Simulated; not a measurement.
## Comparing structures of LiP

The calculation used DFT PBE, scalar-relativistic, plane waves, PAW. Settings: cutoff 420 eV, Γ-centred meshes no coarser than 0.19 Å⁻¹ for metals and 0.3 Å⁻¹ for insulators (2π included), Gaussian smearing.

Temperature and zero-point effects are left out. The comparison covers the computed candidates alone. For metals, differences of a few meV/atom aren't resolved.  Against the elements the lowest lies at -0.55 eV/atom.

3 of the 5 relaxed structures, chosen for unlike contacts. Contacts of a pair count up to 1.25 times its shortest distance.

```json
{"cell": "A", "type or group": "CuAu (L1_0)", "contacts": "Li: 4 Li + 8 P; P: 8 Li + 4 P", "shortest Li–P (Å)": "2.69", "V (Å³/atom)": "13.44", "gap on mesh (eV)": "0.00"}
{"cell": "B", "type or group": "P2_1/c", "contacts": "Li: 6.5 Li + 6 P; P: 6 Li + 2 P", "shortest Li–P (Å)": "2.57", "V (Å³/atom)": "15.68", "gap on mesh (eV)": "0.85"}
{"cell": "C", "type or group": "nickel arsenide (P on Ni sites)", "contacts": "Li: 12 Li + 6 P; P: 6 Li + 2 P", "shortest Li–P (Å)": "2.62", "V (Å³/atom)": "16.59", "gap on mesh (eV)": "0.00"}
```

Ewald sums with the formal charges Li +1, P -1 on these cells give, over the lowest: C 0.00, A 0.21, B 0.37 eV/atom.

Question: Does density functional theory give the same order, and if not, why?

Answer: It gives B (P2_1/c) 0, A (CuAu (L1_0)) 148, C (nickel arsenide (P on Ni sites)) 195 meV/atom. Electrostatics alone would pick C (nickel arsenide (P on Ni sites)); the model leaves out short-range repulsion and covalency, which must decide here; that only B has a gap may be a sign of the latter.

Question: With H = E + PV at fixed volumes, which structure takes over first under pressure?

Answer: Enthalpies over B in meV/atom, with 1 GPa Å³ = 6.24 meV:

```
P (GPa)    A    C
      0  148  195
      5   79  223
     17  -88  291
```

A (CuAu (L1_0)) is the only denser one, so it alone can cross, at 148 / (6.24 × 2.23) = 11 GPa. This holds only while the pressure stays small beside the bulk moduli; compression, and phases that weren't computed, would shift it.

Time and hardware: 9 of the runs behind this took 3.3 s to 3.4 min of wall time each (median 26 s), on 1 to 2 threads of AMD EPYC 7B13 (Zen 3) or Intel Xeon Platinum 8259CL (Skylake/Cascade Lake), where recorded. Launch command of the longest: `dft run input.yaml --threads 1 --pin off --max-ram 2560MiB --backend cpu --events-out ev --progress --plain --runs-dir out`. Some hosts were shared with other jobs. The program was a development build.
